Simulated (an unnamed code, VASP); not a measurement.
# PbO: VASP beside the unnamed code

Wanted: the spread between two codes on one cell, functional and k mesh. The cell is taken from a series of runs on this material, whose earlier steps may have relaxed, scaled, displaced or heated it; both programs get it as it stands.

Main program and level: unnamed code; plane waves, with VASP 6.6.1 beside it; HSE06.

### Step 1. The structure

The structure is orthorhombic, space group Pca2_1 (No. 29). Conventional cell: a = 5.791 Å, b = 5.505 Å, c = 5.452 Å, α = 90.00°, β = 90.00°, γ = 90.00°. Nearest to Pb lie 3 O at 2.25 to 2.26 Å. Nearest to O lie 3 Pb at 2.25 to 2.26 Å. Farther neighbours and most contacts between anions are not listed.

As a file:

```
Pb O
1.0
     0.00000    0.00000    5.45170
     5.79079    0.00000    0.00000
     0.00000    5.50512    0.00000
Pb O
4 4
Direct
  0.75248 0.47408 0.26053
  0.75248 0.97408 0.73947
  0.25248 0.52592 0.73947
  0.25248 0.02592 0.26053
  0.86705 0.11567 0.37503
  0.86705 0.61567 0.62497
  0.36705 0.38433 0.37503
  0.36705 0.88433 0.62497
```

### Step 2. VASP: single point, HSE06

A single point takes one fixed geometry, so differences don't come from the geometry; what else differs is listed under the comparison.

Lines of VASP's logs that name or quote its potential files are left out.

The run reads the wave functions of an earlier VASP run, which isn't shown here.

INCAR

```
SYSTEM = PbO
PREC = Accurate
ENCUT = 520
EDIFF = 1E-06
NELM = 100
ISMEAR = 0
SIGMA = 0.01
LREAL = .FALSE.
ALGO = Normal
LHFCALC = .TRUE.
AEXX = 0.25
GGA = PE
HFSCREEN = 0.208
LASPH = .TRUE.
NBANDS = 49
PRECFOCK = Fast
LORBIT = 11
LWAVE = .FALSE.
LCHARG = .FALSE.
NCORE = 8
ISIF = 2
```

POSCAR

```
PbO
1.0
    0.0000000000      0.0000000000      5.4517000000
    5.7907900000      0.0000000000      0.0000000000
    0.0000000000      5.5051200000      0.0000000000
Pb O
4 4
Direct
    0.7524840000      0.4740810000      0.2605315089
    0.7524840000      0.9740810000      0.7394684911
    0.2524840000      0.5259190000      0.7394684911
    0.2524840000      0.0259190000      0.2605315089
    0.8670500000      0.1156670000      0.3750339088
    0.8670500000      0.6156670000      0.6249660912
    0.3670500000      0.3843330000      0.3750339088
    0.3670500000      0.8843330000      0.6249660912
```

KPOINTS

```
Automatic mesh
0
Gamma
2 2 2
0 0 0
```

Potentials, in the order of the species: Pb_d and O (PBE family, release 64).

Run with:

```bash
$ mpirun -np 8 vasp_std
```

Numbers of over 12 decimals in the logs are rounded to 6 here.

What it wrote:

```text
[banner, memory and clock lines left out]
running    8 mpi-ranks, on    1 nodes
 distrk:  each k-point on    8 cores,    1 groups
 distr:  one band on    8 cores,    1 groups

 POSCAR found type information on POSCAR PbO
 POSCAR found :  2 types and       8 ions
|                                                                             |
|           W    W    AA    RRRRR   N    N  II  N    N   GGGG   !!!           |
|           W    W   A  A   R    R  NN   N  II  NN   N  G    G  !!!           |
|           W    W  A    A  R    R  N N  N  II  N N  N  G       !!!           |
|           W WW W  AAAAAA  RRRRR   N  N N  II  N  N N  G  GGG   !            |
|           WW  WW  A    A  R   R   N   NN  II  N   NN  G    G                |
|           W    W  A    A  R    R  N    N  II  N    N   GGGG   !!!           |
|                                                                             |
|     For optimal performance we recommend to set                             |
|       NCORE = 2 up to number-of-cores-per-socket                            |
|     NCORE specifies how many cores store one orbital (NPAR=cpu/NCORE).      |
|     This setting can greatly improve the performance of VASP for DFT.       |
|     The default, NCORE=1 might be grossly inefficient on modern             |
|     multi-core architectures or massively parallel machines. Do your        |
|     Unfortunately you need to use the default for GW and RPA                |
|     calculations (for HF NCORE is supported but not extensively tested      |
|     yet).                                                                   |
|                                                                             |

 LDA part: xc-table for (Slater+PW92), standard interpolation
 found WAVECAR, reading the header
 POSCAR, INCAR and KPOINTS ok, starting setup
 FFT: planning ... GRIDC
 FFT: planning ... GRID_SOFT
 FFT: planning ... GRID
 reading WAVECAR
 the WAVECAR file was read successfully
 initial charge from wavefunction
 entering main loop
       N       E                     dE             d eps       ncg     rms          rms(c)
DAV:   1    -0.527627551353E+02   -0.52763E+02   -0.16481E+00   857   0.116E+01    0.119E+00
DAV:   2    -0.527803946714E+02   -0.17640E-01   -0.29845E-01  1026   0.256E+00    0.724E-01
DAV:   3    -0.527778841160E+02    0.25106E-02   -0.54386E-02  1239   0.123E+00    0.511E-01
DAV:   4    -0.527766568522E+02    0.12273E-02   -0.40555E-03  1081   0.562E-01    0.304E-01
DAV:   5    -0.527758759969E+02    0.78086E-03   -0.21254E-03  1135   0.307E-01    0.138E-01
DAV:   6    -0.527757522669E+02    0.12373E-03   -0.26430E-04  1040   0.118E-01    0.783E-02
DAV:   7    -0.527756975001E+02    0.54767E-04   -0.71876E-05  1165   0.689E-02    0.488E-02
DAV:   8    -0.527756953520E+02    0.21480E-05   -0.31598E-05   981   0.325E-02    0.308E-02
DAV:   9    -0.527756956483E+02   -0.29633E-06   -0.60514E-06   891   0.195E-02
   1 F= -.52775696E+02 E0= -.52775696E+02  d E =-.607263E-17
```

Hardware: 8 MPI ranks of Intel Xeon 6975P-C (Granite Rapids), shared host.

From OUTCAR (step 2):

```text
ion  position               nearest neighbor table
   1  0.752  0.474  0.261-   7 2.25   6 2.26   5 2.26   4 3.76   4 3.76   3 3.80   3 3.80   2 3.92
                             2 3.92   3 3.97   3 3.97   2 4.08   2 4.08
   2  0.752  0.974  0.739-   8 2.25   5 2.26   6 2.26   3 3.76   3 3.76   4 3.80   4 3.80   1 3.92
                             1 3.92   4 3.97   4 3.97   1 4.08   1 4.08
   3  0.252  0.526  0.739-   6 2.25   7 2.26   8 2.26   2 3.76   2 3.76   1 3.80   1 3.80   4 3.92
                             4 3.92   1 3.97   1 3.97   4 4.08   4 4.08
   4  0.252  0.026  0.261-   5 2.25   8 2.26   7 2.26   1 3.76   1 3.76   2 3.80   2 3.80   3 3.92
                             3 3.92   2 3.97   2 3.97   3 4.08   3 4.08
   5  0.867  0.116  0.375-   4 2.25   2 2.26   1 2.26
   6  0.867  0.616  0.625-   3 2.25   1 2.26   2 2.26
   7  0.367  0.384  0.375-   1 2.25   3 2.26   4 2.26
   8  0.367  0.884  0.625-   2 2.25   4 2.26   3 2.26

  LATTYP: Found a simple orthorhombic cell.
 ALAT       =     5.4517000000
 B/A-ratio  =     1.0097987784
 C/A-ratio  =     1.0621989471

 Subroutine GETGRP returns: Found  4 space group operations
 (whereof  1 operations were pure point group operations)

The static configuration has the point symmetry C_1 .
 The point group associated with its full space group is C_2v.

 Found      8 irreducible k-points:

   k-points           NKPTS =      8   k-points in BZ     NKDIM =      8   number of bands    NBANDS=     49

   dimension x,y,z NGX =    42 NGY =   48 NGZ =   42
   dimension x,y,z NGXF=    84 NGYF=   96 NGZF=   84

   ENCUT  =  520.0 eV  38.22 Ry    6.18 a.u.  10.14 10.77 10.24*2*pi/ulx,y,z

   NELECT =      80.0000    total number of electrons

 k-points in reciprocal lattice and weights: Automatic mesh
   0.00000000  0.00000000  0.00000000       0.125
   0.50000000  0.00000000  0.00000000       0.125
   0.00000000  0.50000000  0.00000000       0.125
   0.50000000  0.50000000  0.00000000       0.125
   0.00000000  0.00000000  0.50000000       0.125
   0.50000000  0.00000000  0.50000000       0.125
   0.00000000  0.50000000  0.50000000       0.125
   0.50000000  0.50000000  0.50000000       0.125

  exchange ACFDT corr.  =         0.00000000  see jH, gK, PRB 81, 115126

 average (electrostatic) potential at core
       1 -86.4817       2 -86.4817       3 -86.4817       4 -86.4817       5 -63.8945
       6 -63.8944       7 -63.8945       8 -63.8945

 E-fermi :   3.2282

 k-point     1 :       0.0000    0.0000    0.0000
  band No.  band energies     occupation
    ...
     36       1.0696      2.00000
     37       1.7071      2.00000
     38       1.8270      2.00000
     39       2.2956      2.00000
     40       3.1713      2.00000
     41       6.6854      0.00000
     42       6.9373      0.00000
     43       7.8224      0.00000
     44       8.8143      0.00000
     45       9.7731      0.00000
    ...

 k-point     2 :       0.5000    0.0000    0.0000
  band No.  band energies     occupation
    ...
     36       1.2350      2.00000
     37       1.3573      2.00000
     38       1.3573      2.00000
     39       2.3328      2.00000
     40       2.3328      2.00000
     41       7.4460      0.00000
     42       7.4460      0.00000
     43       8.5830      0.00000
     44       8.5830      0.00000
     45       8.8670      0.00000
    ...

 k-point     3 :       0.0000    0.5000    0.0000
  band No.  band energies     occupation
    ...
     36       1.4384      2.00000
     37       1.7477      2.00000
     38       1.7477      2.00000
     39       2.4926      2.00000
     40       2.4926      2.00000
     41       8.0211      0.00000
     42       8.0211      0.00000
     43       8.2713      0.00000
     44       8.2713      0.00000
     45       8.9942      0.00000
    ...

  Total       -3.4422774     -1.6719904     -3.1947555      0.0000000      0.0000000      0.0000000
  in kB      -31.7336402    -15.4137326    -29.4517872      0.0000000      0.0000000      0.0000000
  external PRESSURE =     -25.5330533 kB  Pullay stress =       0.0000000 kB

  energy-cutoff  :      520.00
  volume of cell :      173.79
      direct lattice vectors                 reciprocal lattice vectors
     0.000000000  0.000000000  5.451700000     0.000000000  0.000000000  0.183429022
     5.790790000  0.000000000  0.000000000     0.172688010  0.000000000  0.000000000
     0.000000000  5.505120000  0.000000000     0.000000000  0.181649083  0.000000000

 POSITION                                       TOTAL-FORCE (eV/Angst)
 -----------------------------------------------------------------------------------
      2.74530      1.43426      4.10232        -0.232995      0.632991     -0.064264
      5.64070      4.07086      4.10232        -0.232995     -0.632991     -0.064264
      3.04549      4.07086      1.37647         0.232995     -0.632991     -0.064264
      0.15009      1.43426      1.37647         0.232995      0.632991     -0.064264
      0.66980      2.06461      4.72690         0.112243      0.149892      0.064264
      3.56520      3.44051      4.72690         0.112243     -0.149892      0.064264
      2.22559      2.06461      2.00105        -0.112243      0.149892      0.064264
      5.12099      3.44051      2.00105        -0.112243     -0.149892      0.064264
 -----------------------------------------------------------------------------------
    total drift:                                0.000086     -0.000015      0.003871

  FREE ENERGIE OF THE ION-ELECTRON SYSTEM (eV)
  ---------------------------------------------------
  free  energy   TOTEN  =       -52.7756956483 eV

  energy  without entropy=      -52.7756956483  energy(sigma->0) =      -52.77569565

 total charge
# of ion       s       p       d       tot
------------------------------------------
    1        1.406   0.601   9.876  11.884
    2        1.406   0.601   9.876  11.884
    3        1.406   0.601   9.876  11.884
    4        1.406   0.601   9.876  11.884
    5        1.577   3.406   0.000   4.982
    6        1.577   3.406   0.000   4.982
    7        1.577   3.406   0.000   4.982
    8        1.577   3.406   0.000   4.982
--------------------------------------------------
tot         11.933  16.028  39.503  67.464

[... 3 further parts left out ...]
```

The run ends at a pressure of -2.55 GPa, with forces up to 0.68 eV/Å.

(Continued in part 2 of 2.)

[Lines on the potential files, build, host, timing and source positions are cut from VASP's logs without a mark.]

[Logs are printed without paths, hosts, clocks, repeated set-up lines and the standing remarks that a program may print on its own settings, such as how far it seeks lower states.]

[Hosts, paths, dates, database ids (printed as entryN), source tags and the programs' standing remarks are cut or masked in the printed files.]

[VASP runs that did not converge can be left out without a line of their own.]
